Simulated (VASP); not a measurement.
Here is a VASP 6.6.1 calculation.

INCAR

```
SYSTEM = LiAl3
ALGO     = Normal         ! electronic algorithm
EDIFF    = 1E-7           ! SCF threshold, eV
ENCUT    = 520            ! plane-wave cutoff, eV
GGA      = PS             ! functional
ISIF     = 2              ! what is computed and relaxed
ISMEAR   = 0              ! smearing method
LASPH    = .True.         ! aspherical terms in the spheres
LCHARG   = .False.        ! write CHGCAR
LREAL    = .False.        ! projectors in reciprocal space
LWAVE    = .False.        ! write WAVECAR
NBANDS   = 14             ! bands
NELM     = 100            ! most SCF steps
PREC     = Accurate       ! precision mode
SIGMA    = 0.1            ! smearing width, eV
```

The input KPOINTS:

```
k-points
0
Gamma
  6 6 6
  0 0 0
```

The input POSCAR:

```
LiAl3
1.0
   -2.0016481600      2.0016481600      3.9851040200
    2.0016481600     -2.0016481600      3.9851040200
    2.0016481600      2.0016481600     -3.9851040200
Li Al
1 3
Direct
    0.0000000000      0.0000000000      0.0000000000
    0.7500000000      0.2500000000      0.5000000000
    0.2500000000      0.7500000000      0.5000000000
    0.5000000000      0.5000000000      0.0000000000
```

Potentials or basis: VASP PAW PBE potentials, release 64 (Li_sv, Al).

Command:

```bash
$ cat potpaw_PBE.64/Li_sv/POTCAR potpaw_PBE.64/Al/POTCAR > POTCAR
$ mpirun -np 1 vasp_std > vasp.out
```

Q: Predict the band gap on the k mesh.

A: None (metal or under the smearing width).

Caveat: the k mesh is coarse (spacing up to 0.37 Å⁻¹), so the values aren't converged.

Timing: the PBEsol single point behind this (4 atoms in its input) took 13 s (wall time) on one MPI rank of Intel Xeon 6975P-C (Granite Rapids). The host was shared with other jobs, which can slow a run.
